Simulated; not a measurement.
Runs of the program on TlBr. Symmetry: Pm-3m, No. 221, cubic system. The conventional cell has a = 3.980 Å, b = 3.980 Å, c = 3.980 Å, α = 90.00°, β = 90.00°, γ = 90.00°. Tl (site symmetry m-3m) is surrounded by 8 Br at 3.45 Å. Br (site symmetry m-3m) has 8 Tl at 3.45 Å as nearest neighbours.

```tsv
task	level	k mesh	points for each segment of the path	mesh quality	gap on the mesh (eV)	pressure (GPa)	V0 of scaled cells (Å³/atom)	B0 (GPa)
equation of state	PBE0	4 × 4 × 4	-	coarse	-	-	32.82	21
band structure	PBE0	6 × 6 × 6	4	not flagged	3.17	0.8	-	-
band structure	HSE06	6 × 6 × 6	4	not flagged	2.55	(a)	-	-
equation of state	HSE06	4 × 4 × 4	-	coarse	-	-	(b)	21
```

Alike in all rows: potentials or basis built-in PAW; no spin polarisation; cell as given; cutoff (eV) 420; smearing fermi-dirac 0.05 eV.

Estimate the missing entries.

(a) 0.9; (b) 32.97.

Caveats: some runs use coarse meshes; the PAW data sets were made with another functional, which shifts forces and pressure a little (some runs); spin-orbit coupling is left out, which as a rule narrows the gap of such compounds by several tenths of an eV (some runs); the PAW data sets come from PBE, with cores solved anew for the run's functional, which leaves a small shift of forces and pressure (some runs); the thresholds are loose for stress (some runs).

A k mesh can miss the band edges, and the runs leave out spin-orbit coupling on Br, Tl.

Wall times with 2 atoms in the input: PBE0 band structure, 30 s on one NVIDIA H100 GPU, with 2 threads; HSE06 band structure, 36 s on one NVIDIA H100 GPU, with 2 threads; PBE0 equation of state, 42 s on 2 threads; HSE06 equation of state, 97 s on 2 threads. They ran on 2 threads of AMD EPYC 7R13 (Zen 3), plus one NVIDIA H100 GPU for 2 of the runs. This isn't a like-for-like benchmark. The hosts were shared, and the program was a development build.
